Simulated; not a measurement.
Input and command of a calculation (plane waves; scalar-relativistic PAW potentials unless the input names others):

```yaml
crystal:
  lattice:
    - [0.0, 2.9436890775, 2.9436890775]
    - [2.9436890775, 0.0, 2.9436890775]
    - [2.9436890775, 2.9436890775, 0.0]
  atoms:
    - { symbol: Na, position: [0.0, 0.0, 0.0] }
    - { symbol: Cl, position: [0.5, 0.5, 0.5] }
basis:
  ecutwfc: 420
kpoints:
  mp_grid: { grid: [8, 8, 8] }
hamiltonian:
  xc: pbe
  dispersion: d4
scf:
  occupations: { method: gaussian, width: 0.02 }
  convergence: { dr2_threshold: 1.0e-05 }
output:
  forces: true
  eigenvalues: true
  stress: true
```

```bash
dft run input.yaml --threads 1 --pin off --max-ram 1331MiB --backend cpu --events-out ev --progress --plain --runs-dir out
```

Abridged log:
```
Warning: scf.convergence.dr2_threshold = 1e-5 eV is looser than this run's default, which is 1e-7 eV or tighter. The error in the forces grows as the threshold's square root, so leave the key out unless less accurate forces are enough
Warning: output.stress: scf.convergence.dr2_threshold = 1e-5 eV is looser than the 2e-10 eV advised for a printed stress (1e-10 eV for each atom of the cell: 2). ...
Pseudopotentials: kind: paw
Pseudopotential: Na, paw, valence charge 9, recommended cutoff 420 eV (normal)
Pseudopotential: Cl, paw, valence charge 7, recommended cutoff 420 eV (normal)
Functional definition: PBE
Crystal: 2 atoms, lattice volume = 51.016 Å³
Basis set: ecut = 420 eV, 965 PW (Γ), exchange–correlation on 60×60×60 points (8 copies of the dense FFT grid, shifted against one another)
Bands: 12, of which v1, the nominal top of the filled ones, is band 8 counted from 1 (7 counted from 0)
Symmetry: 48 space group operations
Space group: Fm-3m (ITA 225), of the structure as read, at distance tolerance 3.7e-5 Å
k-points: 29 of 512
Initial density: superposition of atomic densities (neutral atoms: chi_scale 0, normalization atom), corrected by the library's trained network
Initial wavefunctions: pseudopotential atomic-orbital guess
Functional: x = pbe(κ = 0.804, μ = 0.21951497), c = pbe(β = 0.06672455)
SCF iter   1: F=—  HF=-2569.692940 eV  |F-HF|=—  |Δ(HF+E_count)|=         —  Δρ=6.69e-4  dr2=3.33e-4  ethr=1.77e-3  ⟨swp⟩=6.0  Hψ=2043  notcnv=0
SCF iter   2: F=—  HF=-2569.692895 eV  |F-HF|=—  |Δ(HF+E_count)|=   4.40e-5  Δρ=8.39e-4  dr2=5.52e-4  ethr=2.08e-6  ⟨swp⟩=2.0  Hψ=861  notcnv=0
SCF iter   3: F=—  HF=-2569.692753 eV  |F-HF|=—  |Δ(HF+E_count)|=   1.42e-4  Δρ=4.28e-4  dr2=1.45e-4  ethr=2.08e-6  ⟨swp⟩=2.1  Hψ=409  notcnv=0
SCF iter   4: F=—  HF=-2569.692710 eV  |F-HF|=—  |Δ(HF+E_count)|=   4.28e-5  Δρ=1.50e-4  dr2=1.85e-5  ethr=9.08e-7  ⟨swp⟩=2.3  Hψ=425  notcnv=0
SCF iter   5: F=-2569.692704 eV  HF=-2569.692705 eV  |F-HF|=5.02e-7  |Δ(HF+E_count)|=   5.58e-6  Δρ=2.97e-5  dr2=6.69e-7  ethr=1.15e-7  ⟨swp⟩=2.0  Hψ=445  notcnv=0
SCF iter   6: F=-2569.692704 eV  HF=-2569.692705 eV  |F-HF|=3.57e-7  |Δ(HF+E_count)|=   4.99e-8  Δρ=2.37e-5  dr2=4.80e-7  ethr=4.18e-9  ⟨swp⟩=2.0  Hψ=1044  notcnv=0
SCF 1 converged in 6 iterations: F = -2569.692704 eV  dr2 = 4.80e-7
SCF converged after 6 iterations
Free energy (F): -2569.692704 eV
Harris-Foulkes:  -2569.692705 eV  (|F-HF|=3.57e-7)
Internal energy: -2569.692704 eV  (E = F + TS)
E sigma→0 (E₀):  -2569.692704 eV
Fermi energy:    2.532329 eV
  E_disp       = -0.168484  (pairwise vdW)
--- Forces (eV/Å), atoms counted from 1 ---
  atom   1  Na     0.00000000     0.00000000     0.00000000
  atom   2  Cl     0.00000000     0.00000000     0.00000000
--- Stress (GPa, compression-positive) ---
       -2.476443       0.000000       0.000000
        0.000000      -2.476443       0.000000
        0.000000       0.000000      -2.476443
  P = ⅓ Tr σ = -2.4764 GPa (-24.764 kbar)
```

Apart from outputs and empty bands, the input differs from a reference run on usual settings in scf.convergence.dr2_threshold: not typed → 1e-05; hamiltonian.dispersion: not typed → "d4". The reference, at the same geometry (not necessarily relaxed), gave pressure -1.87 GPa, largest force 0.000 eV/Å, gap on the mesh 4.65 eV. This run converged in 6 SCF iterations (reference: 7) with an energy at zero smearing 84.24 meV/atom below the reference's (the Hamiltonian itself differs), pressure -2.48 GPa, largest force 0.000 eV/Å, gap on the mesh 4.65 eV.

The SCF went on to a residual of 4.8e-07 eV, far under the typed threshold, which therefore didn't bind.

Run times: of two timed runs behind this (inputs of 2 atoms), the shorter took 2.4 s of wall time and the longer 2.7 s, on one thread (processor not recorded). Of these: PBE single point, 2.4 s. The program was a development build.
